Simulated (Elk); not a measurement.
Runs of Elk 11.2.3 (patched build) on PbF2 (Fluorocronite). Symmetry: Fm-3m, No. 225, cubic system. The conventional cell has a = 5.927 Å, b = 5.927 Å, c = 5.927 Å, α = 90.00°, β = 90.00°, γ = 90.00°. Pb (site symmetry m-3m) is surrounded by 8 F at 2.57 Å. F (site symmetry -43m) has 4 Pb at 2.57 Å as nearest neighbours. 

```tsv
task	level	potentials or basis	band path	tasks	muffin-tin radii	gmaxvr	lmaxapw	rgkmax	gap on the mesh (eV)
band structure	TB-mBJ	APW+lo	G-X-W-K-G-L-U-W-L-K	[0, 21]	Pb 2.65, F 1.89 bohr	14	9	8	(a)
band structure	PBEsol	APW+lo	G-X-W-K-G-L-U-W-L-K	[0, 21]	Pb 2.65, F 1.89 bohr	14	9	8	4.31
band structure	LDA	APW+lo	G-X-W-K-G-L-U-W-L-K	[0, 21]	Pb 2.65, F 1.89 bohr	14	9	8	4.26
single point	PBE	APW+lo converged	-	[0, 33, 43, 53]	Pb 2.65, F 1.89 bohr	20	10	10	4.42
```

Alike in all rows: no spin polarisation; cell as given; k mesh 8 × 8 × 8; smearing fermi-dirac 0.05 eV.

Problem. Fill in the values left out.

Solution. (a) 5.83.

Caveats: spin-orbit coupling is left out, which as a rule narrows the gap of such compounds by several tenths of an eV; this is a model potential without an energy functional, so only levels have meaning (some runs).

A k mesh can miss the band edges, and the runs leave out spin-orbit coupling on Pb.

Not every run made on this cell is shown here.

Wall times with 3 atoms in the input: LDA band structure, 9.2 s on 8 threads; PBEsol band structure, 9.8 s on 8 threads; TB-mBJ band structure, 61 s on 8 threads; PBE single point, 78 s on 4 threads. They ran on AMD EPYC 7R13 (Zen 3) or Arm Neoverse V1. Launch command of the longest: `OMP_NUM_THREADS=4 elk`. The times give a sense of scale, and aren't a controlled comparison. The hosts were shared with other jobs.
